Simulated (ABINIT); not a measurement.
Set up this calculation in ABINIT 10.8.3 (patched build), as the native input.

```yaml
Task: equation of state
Functional: PBE
Dispersion: D3
Potentials_or_basis: JTH PAW PBE v2.0
Cutoff: 408 eV
k_mesh: 7 × 7 × 7
Occupations: fermi-dirac, width 0.05 eV
Spin: no spin polarisation
Fine-grid_cutoff: 816.342 eV
Exchange_and_correlation_inside_the_PAW_spheres: full angular mesh (pawxcdev 0, this build's default; the released program takes 1)
```

Sn:

```
Sn
1.0
     0.00000    3.23334    3.23334
     3.23334    0.00000    3.23334
     3.23334    3.23334    0.00000
Sn
2
Direct
  0.75000 0.75000 0.75000
  0.50000 0.50000 0.50000
```

This isn't the form of Sn at room conditions, which is tetragonal (white tin).

One way to write it, as run:

run.abi

```
ndtset 7
getwfk -1
scalecart1 3*0.9795861087
scalecart2 3*0.9864848297
scalecart3 3*0.9932883884
scalecart4 3*1.0000000000
scalecart5 3*1.0066227096
scalecart6 3*1.0131594038
scalecart7 3*1.0196128224

pp_dirpath "./"
pseudos "Sn.GGA_PBE-JTH.xml"

acell 3*1.0
rprim
     0.0000000000     6.1101323590     6.1101323590
     6.1101323590     0.0000000000     6.1101323590
     6.1101323590     6.1101323590     0.0000000000
ntypat 1
znucl 50
natom 2
typat 1 1
xred
     0.7500000000     0.7500000000     0.7500000000
     0.5000000000     0.5000000000     0.5000000000

ecut 15.0
pawecutdg 30.0

kptopt 1
ngkpt 7 7 7
nshiftk 1
shiftk 0.0 0.0 0.0

ixc 11
vdw_xc 6

nband 18
occopt 3
tsmear 0.05 eV

nstep 100
tolvrs 1.0e-9

iomode 3
prtwf 1
prtden 0
prteig 0
prtebands 0
```

Potentials or basis: JTH PAW PBE v2.0.

Run with:

```console
$ abinit run.abi > log 2>&1
```

Results of the run:

```yaml
Equilibrium_volume: "36.23 Å³/atom (rough: see the caveat)"
Bulk_modulus: 40 GPa (rough)
```

Caveat: the cutoff is too short for stress, so the log's stress isn't used; pressures at fixed basis lie under the slope of the energies; the minimum lies near or beyond the end of the volumes run.

Run time: 99 s on 1 thread of Arm Neoverse V1, on a shared host, peak memory 0.14 GiB.
